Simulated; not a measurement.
These are results of an electronic-structure code, DFT PBE, scalar-relativistic, plane waves, PAW, and for the lanthanide a 4f-in-core norm-conserving potential, not measurements. All cells share a 770 eV cutoff and Γ-centred k meshes spaced at most about 0.3 Å⁻¹ (about 0.25 or finer for metals, 2π included). No spin polarisation.

These are static total energies at zero pressure.

Two forms of ErZn were relaxed alike.

A.

```yaml
crystal:
  lattice:
    - [3.52615, 0.00000, 0.00000]
    - [0.00000, 3.52615, 0.00000]
    - [0.00000, 0.00000, 3.52615]
  atoms:
    - { symbol: Er, position: [0.00000, 0.00000, 0.00000] }
    - { symbol: Zn, position: [0.50000, 0.50000, 0.50000] }
```

B.

```yaml
crystal:
  lattice:
    - [0.00000, 2.92468, 2.92468]
    - [2.92468, 0.00000, 2.92468]
    - [2.92468, 2.92468, 0.00000]
  atoms:
    - { symbol: Er, position: [0.00000, 0.00000, 0.00000] }
    - { symbol: Zn, position: [0.50000, 0.50000, 0.50000] }
```

Question: Which would you expect to be lower, and how large is the difference?

Answer: A is lower, by 0.31 eV/atom. A has the caesium chloride type, space group Pm-3m (No. 221), 21.9 Å³/atom and no gap on its mesh; B has the rock salt type, space group Fm-3m (No. 225), 25.0 Å³/atom and no gap. Counting all near atoms (those within 1.25 times the shortest distance at each site; a plus sign parts nearer from farther groups), A has Er 8+6, Zn 8+6 and B has Er 6, Zn 6. The denser one is the lower, and pressure would at first widen the difference. In A, around Er lie 8 Zn at 3.05 Å and 6 Er at 3.53 Å; Zn is surrounded by 8 Er at 3.05 Å and 6 Zn at 3.53 Å. In B, Er is surrounded by 6 Zn at 2.92 Å and 12 Er at 4.14 Å; Zn has 6 Er at 2.92 Å. Origin: A, reached from a Materials Project cell, among other starts; B, invented. Checks on A: no imaginary mode at Γ (other wave vectors untested).

Cells relaxed within their symmetry can be saddle points.

The lanthanide is trivalent by construction, without f bands, f moments or other valences.
